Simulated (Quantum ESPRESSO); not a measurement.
## In2Te3: equation of state with PBEsol

The system is In2Te3.

```
Te In
1.0
    -2.23709    6.70678    3.22436
     2.23709   -6.70678    3.22436
     2.23709    6.70678   -3.22436
Te In
3 2
Cartesian
  0.0000 4.6619 0.1511
  0.0000 0.0000 6.2758
  0.0000 8.7517 0.1511
  2.2371 4.5431 -1.6763
  0.0000 2.1637 1.5480
```

The cell is a database's computed one.

```
Program             : Quantum ESPRESSO 7.5
Task                : equation of state
Functional          : PBEsol
Potentials or basis : GBRV 1.5 PBEsol
Cutoff              : 762 eV
Density cutoff      : 6095 eV
k mesh              : 5 × 5 × 5
Occupations         : fermi-dirac, width 0.05 eV
Spin                : no spin polarisation
Mixing beta         : 0.5
Most SCF iterations : 120
SCF threshold       : 1e-09 Ry
```

- Equilibrium volume: 36.74 Å³/atom
- Bulk modulus at fixed shape and positions: 39 GPa
- Pressure derivative of the bulk modulus: 4.8

Energy against volume, from the lowest point:
```
volume (Å³/atom)  energy (meV/atom)
          36.380               0.00
          37.154               0.12
          37.928               4.01
          38.702              11.21
          39.476              21.37
          40.250              34.12
          41.024              49.16
```

All runs of the series together: 6.7 min on 2 threads of AMD EPYC 9R45 96-Core Processor (Zen 5), with other jobs on the host.

Caveat: the cell was scaled at fixed shape and fractional positions, which overstates the stiffness of a crystal with free parameters, most of all of layers and chains. The run has no spin-orbit coupling, so splittings on Te are missing.
